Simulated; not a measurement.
# CaYAl₃O₇ — electric field gradients

The cell is a computed structure from the Materials Project (it need not be an observed phase).

Space group Cmm2 (No. 35); a = 10.9566, b = 10.9892, c = 5.0981 Å.

| site | Wyckoff | site symmetry | x | y | z |
| --- | --- | --- | --- | --- | --- |
| Ca | 4e | m.. | 0.5000 | 0.8389 | 0.4846 |
| Y | 4d | .m. | 0.1615 | 0.0000 | 0.5150 |
| Al5 | 4c | ..2 | 0.2500 | 0.2500 | 0.9991 |
| Al7 | 4e | m.. | 0.5000 | 0.6426 | 0.0438 |
| Al8 | 4d | .m. | 0.3543 | 0.0000 | 0.9560 |
| O11 | 8f | 1 | 0.6253 | 0.7120 | 0.2008 |
| O12 | 8f | 1 | 0.2792 | 0.8771 | 0.7952 |
| O19 | 4e | m.. | 0.5000 | 0.6307 | 0.7013 |
| O20 | 4d | .m. | 0.3472 | 0.0000 | 0.2973 |
| O23 | 2b | mm2 | 0.5000 | 0.0000 | 0.8167 |
| O24 | 2a | mm2 | 0.0000 | 0.0000 | 0.2051 |

One atom of each set is listed; the run and its k-mesh use a cell of 24 atoms with edges of 7.76, 7.76, 5.10 Å.

Computed with an electronic-structure code: DFT, r2SCAN, plane waves and PAW, scalar-relativistic, 500 eV cutoff, Γ-centred 3×3×5 k-points, Fermi–Dirac smearing 0.02 eV.

V_zz is the principal component of the electric field gradient with the largest magnitude, η = (V_xx − V_yy)/V_zz and C_Q = eQV_zz/h.

Ca-43: I = 7/2, Q = -40.80 mb; 27Al: I = 5/2, Q = 146.6 mb; ¹⁷O: I = 5/2, Q = -25.58 mb. Quadrupole moments are those of Pyykkö's year-2017 table.

```csv
site,atoms,first shell,V_zz (10²¹ V/m²),η,C_Q (MHz)
Ca,2,8 O at 2.43–2.92 Å,-3.48,0.35,3.43
Y,2,8 O at 2.32–2.85 Å,-11.49,0.23,–
Al5,2,4 O at 1.76–1.77 Å,-0.70,0.85,-2.48
Al7,2,4 O at 1.75–1.77 Å,-2.01,0.63,-7.12
Al8,2,4 O at 1.74–1.78 Å,-1.99,0.48,-7.07
O11,4,"2 Al at 1.76 Å, angle 116°; also 1 Ca at 2.43 Å, 1 Y at 2.85 Å",-1.48,0.20,0.913
O12,4,"2 Al at 1.77–1.78 Å, angle 114°; also 1 Y at 2.35 Å, 1 Ca at 2.92 Å",-1.78,0.63,1.10
O19,2,"1 Al at 1.75 Å; also 2 Y at 2.47 Å, 1 Ca at 2.54 Å",1.65,0.38,-1.02
O20,2,"1 Al at 1.74 Å; also 1 Y at 2.32 Å, 2 Ca at 2.62 Å",-1.55,0.19,0.957
O23,1,"2 Al at 1.75 Å, angle 132°; also 2 Ca at 2.45 Å",1.01,0.64,-0.626
O24,1,"2 Al at 1.77 Å, angle 125°; also 2 Y at 2.37 Å",0.55,0.43,-0.339
```

At O23 V_zz runs parallel to the line that joins its two neighbours (within 1°). At O24 V_zz points along the bisector of its two bonds (within 1°).

Y has no stable isotope with a ground-state quadrupole moment in the table, so no C_Q is given.

At this cell the principal stresses reach 5 GPa in size with r2SCAN, which can matter for small gradients. The largest force is 0.3 eV/Å, so the atoms aren't at the calculated equilibrium and relaxing them would move these values. Without spin–orbit coupling (the program notes it for Y) the gradients can shift by some per cent, and by up to a factor of two, as the program warns. With these PAW files V_zz is typically within 2 to 3 % of all-electron values, but misses above 10 % occur on Al.

Run time: the run behind this (24 atoms in its input) needed 2 min of wall time on one thread of Arm Neoverse V1. Launch command: `dft run input.yaml --threads 1 --pin off --max-ram 2560MiB --backend cpu --events-out ev --progress --plain --runs-dir out`. The host was shared, so the time is rough. The program was a development build.
